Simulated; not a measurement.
Take a crystal in which Al has been replaced by In on all its sites, with the cell rescaled by a rough guess (in some cases also distorted within its space group) and nothing relaxed:

```yaml
crystal:
  lattice:
    - [3.19394, 0.00000, 0.00000]
    - [0.00000, 3.19394, 0.00000]
    - [0.00000, 0.00000, 4.43005]
  atoms:
    - { symbol: In, position: [0.50000, 0.50000, 0.50000] }
    - { symbol: Ga, position: [0.00000, 0.00000, 0.00000] }
    - { symbol: N, position: [0.50000, 0.00000, 0.69031] }
    - { symbol: N, position: [0.00000, 0.50000, 0.30969] }
```

Level of theory: DFT PBE, scalar-relativistic, plane waves, PAW.

Cutoff 420 eV; k points 12×12×8 on the computed 4-atom cell (Γ-centred); Gaussian smearing, width 0.02 eV; no spin polarisation.

(1) Will this cell want to expand or contract, and how hard?

(2) Is it a metal on this mesh?

(3) What is its energy against the elements in their standard states?

## Answers

(1) The pressure is 81.8 GPa (positive in compression), so the cell would expand.

(2) No: the gap is 0.27 eV, the least direct gap 0.32 eV.

(3) +1.431 eV/atom at this unrelaxed geometry, with the elements in the same functional.

Time and hardware: 4 timed runs behind this took 4 to 31 s of wall time each, on one thread (processor not recorded). Among them: PBE single point, 28 s. The program was a development build.
